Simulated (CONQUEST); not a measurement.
The system is Te2Os.

```xyz
12
Lattice="6.3600 0.0000 0.0000 0.0000 6.3600 0.0000 0.0000 0.0000 6.3600" Properties=species:S:1:pos:R:3 pbc="T T T"
Os    3.1800    3.1800    0.0000
Os    0.0000    3.1800    3.1800
Os    3.1800    0.0000    3.1800
Os    0.0000    0.0000    0.0000
Te    5.6222    0.7378    3.9178
Te    2.4422    5.6222    5.6222
Te    0.7378    2.4422    0.7378
Te    3.9178    3.9178    2.4422
Te    0.7378    5.6222    2.4422
Te    3.9178    0.7378    0.7378
Te    5.6222    3.9178    5.6222
Te    2.4422    2.4422    3.9178
```

```yaml
Program: CONQUEST 1.3
Task: single point
Functional: PBE
Potentials_or_basis: PseudoDojo NC PBE, DZP, grid cutoff 120 Ha
k_mesh: 4 × 4 × 4
Occupations: fermi-dirac, width 0.05 eV
Spin: no spin polarisation
```

On this cell: pressure 14.4 GPa; largest force 3.391 eV/Å; band gap on the k mesh 0.90 eV, indirect (least direct gap 1.20 eV).

The same run follows on a disturbed copy (atoms moved at random, drawn with an rms of 0.05 Å):

```
Os Te
1.0
     6.36000    0.00000    0.00000
     0.00000    6.36000    0.00000
     0.00000    0.00000    6.36000
Os Te
4 8
Direct
  0.49919 0.49587 0.01127
  0.00760 0.49880 0.49760
  0.49428 0.00866 0.50088
  0.99950 0.00084 0.99257
  0.88761 0.10638 0.60600
  0.38083 0.88364 0.88294
  0.12877 0.38173 0.11666
  0.61706 0.61906 0.38075
  0.11717 0.88815 0.38500
  0.61022 0.12106 0.12110
  0.89093 0.61535 0.88734
  0.38200 0.37680 0.61835
```

Task: What does the disturbed cell give?

Result: The energy moves by +33.3 meV/atom; pressure 15.2 GPa; largest force 6.091 eV/Å; band gap on the k mesh 0.85 eV, indirect (least direct gap 1.13 eV).

Forces on the atoms (eV/Å):
```
Os   0.677  0.880 -1.688
Os  -0.699  0.044  0.157
Os   0.779 -1.397 -0.116
Os  -0.107  0.066  0.809
Te  -3.294  3.796  3.441
Te  -1.327 -1.897 -1.568
Te   0.436 -1.887  1.940
Te   1.731  1.516 -0.607
Te   2.730 -3.332 -3.387
Te   2.509  1.119  1.190
Te  -2.322  1.458 -2.061
Te  -1.146 -0.346  1.922
```

Stress tensor (GPa, compression positive):
```
15.47 -1.45 -0.82
-1.45 15.28  1.23
-0.82  1.23 14.73
```

Caveats: spin-orbit coupling is left out, which moves the levels of the heavy elements; the basis of atomic orbitals isn't converged, which shifts pressures, moduli and gaps; forces of over 1 eV/Å show positions far from the minimum, so gaps and moduli don't describe the material at rest (some runs).

A k mesh can miss the band edges.

Of two timed runs behind this (PBE single point), the shorter needed 1.9 min of wall time and the longer 3 min, on one thread of Intel Xeon 6975P-C (Granite Rapids). Launch command: `OMP_NUM_THREADS=1 Conquest`. The hosts were shared, so the times are rough.
